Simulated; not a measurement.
Several inputs for Ag3P11

Cell: a computed structure from the Materials Project (it need not be an observed phase).

Space group Cm (No. 8); a = 13.0262, b = 7.5814, c = 6.6218 Å, β = 118.92°.

| site | Wyckoff | site symmetry | x | y | z |
| --- | --- | --- | --- | --- | --- |
| Ag1 | 2a | m | 0.7081 | 0.0000 | 0.9671 |
| Ag2 | 2a | m | 0.4117 | 0.0000 | 0.1995 |
| Ag3 | 2a | m | 0.9994 | 0.0000 | 0.9942 |
| P4 | 2a | m | 0.1899 | 0.0000 | 0.9562 |
| P5 | 2a | m | 0.5088 | 0.0000 | 0.9479 |
| P6 | 2a | m | 0.9170 | 0.0000 | 0.2721 |
| P7 | 4b | 1 | 0.4794 | 0.2563 | 0.4693 |
| P9 | 4b | 1 | 0.2379 | 0.1490 | 0.4991 |
| P11 | 4b | 1 | 0.6670 | 0.7219 | 0.7285 |
| P13 | 4b | 1 | 0.4203 | 0.2282 | 0.7344 |

One atom of each set is listed; the run and its k-mesh use a cell of 14 atoms with edges of 7.54, 7.54, 6.62 Å.

Reference run. Level of theory: DFT, PBE, plane waves and PAW, scalar-relativistic, 420 eV cutoff, Γ-centred 5×5×5 k-points, Fermi–Dirac smearing 0.05 eV.

It gives V_zz (10²¹ V/m²) P9 -9.71 (η 0.34), Ag3 -5.97 (η 0.11), among others. Each of these runs changes the input as listed (caps on SCF iterations aside):

A. hamiltonian.pseudopotentials: {kind: paw} → {kind: nc, accuracy: standard}; crystal.symmetry: not typed → {detect: false}
B. kpoints.mp_grid.grid: [5, 5, 5] → [2, 2, 2]

Q: How does each run end, and how far do the gradients move?

A: 

```
run    P9 V_zz (η)  Ag3 V_zz (η)  largest change of a gradient tensor, all atoms                                                                                                                                                                               note
  A              –             –                                               –  refused: output.efg without hamiltonian.pseudopotentials.kind: paw|paw_fr|all_electron or hamiltonian.pseudopotentials.kind: all_electron — the all-electron EFG reconstruction …
  B  -10.08 (0.30)  -5.97 (0.23)                                            0.79                                                                                                                                       converged; mesh coarser than the reference's
```

Run B moves a gradient tensor by up to 0.79, on Ag2 (V_zz from 2.14 to 1.74).

On the reference run: The largest force is 0.3 eV/Å, so the atoms aren't at the calculated equilibrium and relaxing them would move these values. Without spin–orbit coupling (the program notes it for Ag) the gradients can shift by some per cent, and by up to a factor of two, as the program warns.
